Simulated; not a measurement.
**FeS at several levels of theory**

One geometry, relaxed with PBE+D3(BJ), and single points on it; plane waves with PAW potentials, scalar-relativistic unless the row names spin-orbit coupling. No spin polarisation. Meshes are on the primitive cell of 4 atoms. Gaps are the least over mesh and band path; pressure is positive in compression. Smearing is Gaussian, 0.10 eV.

Space group P4/nmm:1 (No. 129). a = 3.566 Å, b = 3.566 Å, c = 4.865 Å, α = 90.00°, β = 90.00°, γ = 90.00°
```
atom site symmetry x y z
  Fe    2a      -4m2  0.0000  0.0000  0.0000
   S    2c       4mm  0.0000  0.5000  0.2491
```

```tsv
level	cutoff (eV)	k mesh	gap (eV)	pressure (GPa)	rough cost with bands (core-min)
PBE+D3(BJ)	420	12×12×10	0	0.0	1.1
```

Problem. What does LDA give on the same cell?

Solution.
| level | cutoff (eV) | k mesh | gap (eV) | pressure (GPa) | rough cost with bands (core-min) |
| --- | --- | --- | --- | --- | --- |
| LDA | 420 | 12×12×10 | 0 | -6.3 | 1.1 |

This form isn't the usual stable structure of the compound.

Hardware used for the timed run behind this: one thread of Intel Xeon Platinum 8488C (Sapphire Rapids). The host was shared, and the program was a development build.
